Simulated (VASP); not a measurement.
NiO2, 3 atoms in the cell. The structure is monoclinic, space group C2/m (No. 12). The conventional cell has a = 4.874 Å, b = 2.813 Å, c = 4.772 Å, α = 90.00°, β = 109.62°, γ = 90.00°. Ni (site symmetry 2/m) has 6 O at 1.88 Å as nearest neighbours. O (site symmetry m) is surrounded by 3 Ni at 1.88 Å. 

```yaml
Program: VASP 6.6.1
Task: relaxation of cell and atoms
Functional: PBE
Dispersion: D3(BJ)
Potentials_or_basis: VASP PAW PBE potentials, release 64 (Ni, O)
Cutoff: 600 eV
k_mesh: 12 × 12 × 6
Occupations: gaussian, width 0.02 eV
Spin: no spin polarisation
Dipole_correction: no
Further_INCAR_settings: ALGO = Fast; EDIFF = 1e-06; IBRION = 2; EDIFFG = -0.005; NSW = 100; ISIF = 3
```

Potentials or basis: VASP PAW PBE potentials, release 64 (Ni, O).

Run with:

```sh
$ cat potpaw_PBE.64/Ni/POTCAR potpaw_PBE.64/O/POTCAR > POTCAR
$ mpirun -np 1 vasp_std > vasp.out
```

Hardware: 1 thread of Intel(R) Xeon(R) 6975P-C (Granite Rapids), on a shared host.

How long does it take, and how much memory?

Wall time 15 min on 1 thread of Intel(R) Xeon(R) 6975P-C (Granite Rapids) (shared host), peak memory 0.32 GiB. Counts: scf iterations 292, k points 242, ion steps 51.
